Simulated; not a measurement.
Runs of the program on Cd2SeS. It takes space group P3m1 (No. 156, trigonal). The conventional cell has a = 4.298 Å, b = 4.298 Å, c = 7.008 Å, α = 90.00°, β = 90.00°, γ = 120.00°. Cd (site symmetry 3m) is surrounded by 3 S at 2.60 Å and 1 Se at 2.69 Å. Cd (site symmetry 3m) is surrounded by 1 S at 2.58 Å and 3 Se at 2.66 Å. Around Se (site symmetry 3m) lie 4 Cd at 2.66 to 2.69 Å. S (site symmetry 3m) has 4 Cd at 2.58 to 2.60 Å as nearest neighbours. The cell comes from a database or a generator and needn't be the stable form of this composition.

| level | gap on the mesh (eV) | pressure (GPa) | relaxed volume (Å³/atom) |
| --- | --- | --- | --- |
| r2SCAN+D4 | 1.24 | 0.0 | 26.78 |
| r2SCAN+D3(BJ)-ATM | 1.24 | 0.0 | 26.76 |
| r2SCAN+D3(BJ) | (b) | 0.0 | 26.67 |
| r2SCAN | 1.21 | 0.0 | 27.11 |
| r2SCAN+rVV10 | 1.19 | 0.0 | (a) |

Alike in all rows: task relaxation of cell and atoms; potentials or basis built-in PAW; no spin polarisation; cell relaxed; k mesh 7 × 7 × 4; cutoff (eV) 500; smearing fermi-dirac 0.05 eV.

Task: Fill in the values left out.

Result: (a) 26.69; (b) 1.25.

Caveats: odd divisions of the mesh miss points on the zone boundary, where band edges often lie, so the gap on the mesh can be too wide; the plane-wave basis is chosen anew once the cell has moved, so the energies of steps on either side of that aren't comparable; the PAW data sets come from PBE, with cores solved anew for the run's functional, which leaves a small shift of forces and pressure; the dispersion damping was fitted for another functional or another form of the correction (some runs).

A k mesh can miss the band edges, and the runs leave out spin-orbit coupling on Cd, Se.

Run times: 5 timed runs behind this (inputs of 4 atoms) took 14 to 27 s of wall time each (median 17 s), on 2 threads of AMD EPYC 9R45 (Zen 5). Of these: r2SCAN cell relaxation, 14 s; r2SCAN+D4 cell relaxation, 17 s; r2SCAN+D3(BJ) cell relaxation, 18 s. Launch command: `dft run input.yaml --threads 2 --pin off --max-ram 5632MiB --backend cpu --events-out ev --progress --plain --runs-dir out`. Each time covers all that its run computed. The hosts were shared with other jobs. The program was a development build.
